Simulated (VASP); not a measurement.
# Find the fault: InP, relaxation of the atoms

InP, P1 (no. 1), 8 atoms in the cell. PBE, relaxation of the atoms; PAW potentials In_d, P (PBE set).

VASP stops with «Fatal error! IBRION=0, but no entry for POTIM on file INCAR. MUST be specified!».

The input:

INCAR:
```
PREC     = Normal         # precision mode
ENCUT    = 300            # plane-wave cutoff, eV
EDIFF    = 1E-6           # SCF threshold, eV
ISMEAR   = 0              # smearing method
SIGMA    = 0.05           # smearing width, eV
LREAL    = False          # projectors in reciprocal space
LASPH    = True           # aspherical terms in the spheres
NELM     = 100            # most SCF steps
ALGO     = Normal         # electronic algorithm
LWAVE    = False          # write WAVECAR
LCHARG   = False          # write CHGCAR
NSW      = 150            # ionic steps
ISIF     = 2              # what is computed and relaxed
EDIFFG   = -0.02          # ionic threshold
KPAR     = 8             
```

KPOINTS:
```
k-points
0
Gamma
  3 3 3
```

POSCAR:
```
InP
1.0
    5.8610000000      0.0000000000      0.0000000000
    0.0000000000      5.8610000000      0.0000000000
    0.0000000000      0.0000000000      5.8610000000
In P
4 4
Direct
    0.0076250000      0.0049100000      0.0010570000
    0.4881350000      0.5059000000      0.0024270000
    0.4971920000      0.0020670000      0.5014600000
    0.0070170000      0.4955330000      0.5036130000
    0.7448340000      0.7432720000      0.7414520000
    0.2606190000      0.2456670000      0.7436940000
    0.2442970000      0.7421570000      0.2472470000
    0.7502820000      0.2604940000      0.2590510000
```

Commands:
```
cat potpaw_PBE.64/In_d/POTCAR potpaw_PBE.64/P/POTCAR > POTCAR
mpirun -np 8 vasp_std > vasp.out
```

## Answer

Cause: no relaxation method typed, so the run becomes molecular dynamics without a time step. With NSW above 0 IBRION defaults to 0, molecular dynamics, which needs POTIM.

Changes that mend it:
```
+ IBRION = 2
+ POTIM = 0.5
```
